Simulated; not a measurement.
**As: equation of state with r2SCAN**

As:

```
As
1.0
     1.88080    1.08588    3.51406
    -1.88080    1.08588    3.51406
     0.00000   -2.17176    3.51406
As
2
Direct
  0.22600 0.22600 0.22600
  0.77400 0.77400 0.77400
```

```yaml
Program: an electronic-structure code
Task: equation of state
Functional: r2SCAN
Potentials_or_basis: all-electron LAPW, scalar-relativistic
Basis_error_allowed: 0.001 eV/atom
k_mesh: 9 × 9 × 9
Occupations: fermi-dirac, width 0.05 eV
Spin: no spin polarisation
```

```yaml
Equilibrium_volume: 22.07 Å³/atom
Bulk_modulus_at_fixed_shape_and_positions: 74 GPa
Pressure_derivative_of_the_bulk_modulus: 4.1
```

Energy against volume, from the lowest point:
| volume (Å³/atom) | energy (meV/atom) |
| --- | --- |
| 20.239 | 40.36 |
| 20.669 | 22.71 |
| 21.100 | 10.44 |
| 21.530 | 3.01 |
| 21.961 | 0.00 |
| 22.392 | 0.96 |
| 22.822 | 5.54 |

All runs of the series together: 93 s on 1 thread of Intel(R) Xeon(R) 6975P-C (Granite Rapids), on a shared host.

Caveat: the cell was scaled at fixed shape and fractional positions, which overstates the stiffness of a crystal with free parameters, most of all of layers and chains.
